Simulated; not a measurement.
# HgS: what changed settings do, part 2 of 2

The task: vary one input for HgS at random, run each variation, and where one fails, undo its changes one group at a time.

DFT PBE, scalar-relativistic, plane waves, PAW for the reference; the trials change it, as their inputs show. The steps go on from the part before.

These settings were drawn at random to show what each does; none of the numbers is a converged property of the crystal.

The input of step 2, to which the differences refer:

```yaml
crystal:
  lattice:
    - [0.0, 2.790765, 2.790765]
    - [2.790765, 0.0, 2.790765]
    - [2.790765, 2.790765, 0.0]
  atoms:
    - { symbol: Hg, position: [0.0, 0.0, 0.0] }
    - { symbol: S, position: [0.5, 0.5, 0.5] }
basis:
  ecutwfc: 420
kpoints:
  mp_grid: { grid: [8, 8, 8] }
hamiltonian:
  xc: pbe
scf:
  occupations: { method: gaussian, width: 0.1 }
output:
  forces: true
  stress: true
  eigenvalues: true
```

### 8 Trial 5

The input, input.yaml:

```yaml
crystal:
  lattice:
    - [0.0, 2.790765, 2.790765]
    - [2.790765, 0.0, 2.790765]
    - [2.790765, 2.790765, 0.0]
  atoms:
    - { symbol: Hg, position: [0.0, 0.0, 0.0] }
    - { symbol: S, position: [0.5, 0.5, 0.5], spin: 2.0 }
basis:
  ecutwfc: 420
kpoints:
  mp_grid: { kspacing: 0.34 }
hamiltonian:
  xc: pbe
scf:
  occupations: { method: gaussian, width: 0.1 }
  lower_state_search: "off"
  max_iter: 30
  convergence: { dr2_threshold: "1e-7 eV" }
output:
  forces: true
  stress: true
  eigenvalues: true
  populations: true
magnetization:
  spin_polarized: true
  magnetic_field: 1
```

Launch:

```bash
dft run input.yaml --threads 1 --pin off --max-ram 1331MiB --backend cpu --events-out ev --progress --plain --runs-dir out
```

Standard output, shortened:

```text
Warning: output.stress: scf.convergence.dr2_threshold = 1e-7 eV (the SCF's general default) is looser than the 2e-10 eV advised for a printed stress (1e-10 eV for each atom of the cell: 2). What an SCF threshold leaves in a stress goes as its square root, and in the free energy as the [...]
Warning: RAYON_NUM_THREADS=1 ignored (pool sized by the plan → 1); use --threads N
[...]
Pseudopotentials: kind: paw
Pseudopotential: Hg, paw, valence charge 20, recommended cutoff 420 eV (normal), Hg.paw
Pseudopotential: S, paw, valence charge 6, recommended cutoff 420 eV (normal), S.paw
Functional definition: PBE
[...]
Crystal: 2 atoms, lattice volume = 43.471 Å³
Basis set: ecut = 420 eV, 869 PW (Γ), exchange–correlation on 54×54×54 points (8 copies of the dense FFT grid, shifted against one another)
Bands: 18, of which v1, the nominal top of the filled ones, is band 13 counted from 1 (12 counted from 0)
Symmetry: 48 space group operations
Space group: Fm-3m (ITA 225), of the structure as read, at distance tolerance 3.5e-5 Å
Magnetic group: BNS 225.116 (UNI 1618), of the structure as read, at distance tolerance 3.5e-5 Å
k-points: 16 of 216
[...]
WARN: the starting moments were not kept: the SCF closed with an absolute magnetisation of 1.8e-4 μB, where they sum to 2 μB in size (1 site). That is at most 0.1 of that sum. Measured as dr2_m measures the in/out step, that magnetisation stands 4.8e-9 eV from none, at or under the [...]
SCF converged after 18 iterations
Magnetization: 0.0002 μB (13.0001 up, 12.9999 down)
Absolute magnetization: 0.0002 μB (∫|ρ↑−ρ↓|, with the PAW one-centre terms)
Spin contamination: 0.0000 ħ² per cell (⟨S²⟩ above its minimum at these occupations)
Per-site moments (μB) at R_I (Å): [(4.176999349970469e-5, 1.1511905625), (0.00010493099075717106, 1.1511905625)]
Free energy (F): -14715.427198 eV
[...]
E sigma→0 (E₀):  -14715.422646 eV
Entropy (-TS):   -0.009104 eV (-4.552 meV/atom)
Fermi energy:    10.357541 eV
[...]
--- Forces (eV/Å), atoms counted from 1 ---
  atom   1  Hg    -0.00000000     0.00000000     0.00000000
  atom   2  S      0.00000000    -0.00000000    -0.00000000
[...]
--- Stress (GPa, compression-positive) ---
       -0.246849      -0.000000       0.000000
       -0.000000      -0.246849       0.000000
        0.000000       0.000000      -0.246849
  P = ⅓ Tr σ = -0.2468 GPa (-2.468 kbar)
--- Band table (eV; the first three rows and the last of 32) ---
  k-point 0 ↑: bands = ["-103.8397", "-52.3123", "-52.3123", "-52.3123", "-2.8613", "4.0707", "4.0707", "4.0707", "4.0782", "4.0782", "9.0537", "9.0537", "9.0537", "9.3820", "19.8027", "19.8027", "19.8027", "21.0271"]
[...]
--- Löwdin populations: 2 sites ---
  site symbol       q [e]    m [muB]
     0     Hg     18.9637     0.0001
     1      S      6.8590     0.0001
  spilling = 0.006819 (of n_electrons = 26.000000)
```

Run time: 6.8 s. Hardware: 1 thread of an x86-64 CPU, shared host; peak memory 0.31 GiB.

The run converges in 18 SCF iterations on 16 irreducible k-points: pressure -0.25 GPa, no gap on the mesh, cell moment 0.00 μB. It warns that the starting moments were lost; that the typed SCF threshold is loose for the stress.

### 9 Trial 6

input.yaml, as its differences from that of step 2:

```diff
@@ -9,3 +9,3 @@
 basis:
-  ecutwfc: 420
+  ecutwfc: "35 Ry"
 kpoints:
@@ -16,2 +16,4 @@
   occupations: { method: gaussian, width: 0.1 }
+  n_extra_bands: -2
+  max_iter: 93
 output:
```

Launch:

```bash
dft run input.yaml --threads 1 --pin off --max-ram 1331MiB --backend cpu --events-out ev --progress --plain --runs-dir out
```

Standard output:

```text
Error: YAML parse error: error: line 17 column 18: invalid u64
  --> <input>:17:18
   |
15 | scf:
16 |   occupations: { method: gaussian, width: 0.1 }
17 |   n_extra_bands: -2
   |                  ^ invalid u64
18 |   max_iter: 93
19 | output:
   |
```

Wall time 0.02 s (1 thread, shared host); peak memory 0.05 GiB.

The program refuses the input.

### 10 Trial 6, with the band count set back

input.yaml, as its differences from that of step 9:

```diff
@@ -16,3 +16,2 @@
   occupations: { method: gaussian, width: 0.1 }
-  n_extra_bands: -2
   max_iter: 93
```

Launch:

```bash
dft run input.yaml --threads 1 --pin off --max-ram 1331MiB --backend cpu --events-out ev --progress --plain --runs-dir out
```

Standard output, shortened:

```text
[...]
SCF converged after 6 iterations
Free energy (F): -14715.463983 eV
[...]
E sigma→0 (E₀):  -14715.460734 eV
Entropy (-TS):   -0.006499 eV (-3.250 meV/atom)
Fermi energy:    10.245797 eV
[...]
--- Forces (eV/Å), atoms counted from 1 ---
  atom   1  Hg    -0.00000000     0.00000000    -0.00000000
  atom   2  S      0.00000000    -0.00000000     0.00000000
[...]
--- Stress (GPa, compression-positive) ---
       -0.621056      -0.000000      -0.000000
        0.000000      -0.621056       0.000000
        0.000000       0.000000      -0.621056
  P = ⅓ Tr σ = -0.6211 GPa (-6.211 kbar)
--- Band table (eV; the first three rows and the last of 29) ---
  k-point 0: bands = ["-103.8345", "-52.3015", "-52.3015", "-52.3015", "-2.9016", "4.0888", "4.0888", "4.0888", "4.0933", "4.0933", "9.0104", "9.0104", "9.0104", "9.3714", "19.7900", "19.7900", "19.7900"]
[...]
```

It took 2.9 s on 1 thread of an x86-64 CPU, shared host; peak memory 0.33 GiB.

The run converges in 6 SCF iterations on 29 irreducible k-points: energy 0.84 meV per atom below the reference, pressure -0.62 GPa, no gap on the mesh.

### 11 The trials side by side

This closing draws on all 2 parts.

| trial | keys drawn | first outcome | set back | last run, energy against the reference (per atom) | its CPU time |
| --- | --- | --- | --- | --- | --- |
| 1 | the wavefunction cutoff | converged | none | -1.01 meV | 3.2 s |
| 2 | the k-points, the mixing, the density cutoff, the functional | converged | none | n/a | 3.4 s |
| 3 | the charge, the wavefunction cutoff, the k-points | converged | none | n/a | 1.4 s |
| 4 | the band count, the charge, the dispersion correction, the SCF limits, the k-points, the occupations, the density cutoff, the task | refused | the band count | n/a | 1.6 s |
| 5 | the SCF limits, the k-points, the spin settings | converged | none | n/a | 6.7 s |
| 6 | the band count, the wavefunction cutoff | refused | the band count | -0.84 meV | 2.9 s |

Of the 6 drawn inputs in this table 4 converged at once. Energies (at zero smearing) are compared only where functional, U, dispersion, potentials, charge, fields and number of atoms are the reference's. Settings here are deliberately varied, not converged.
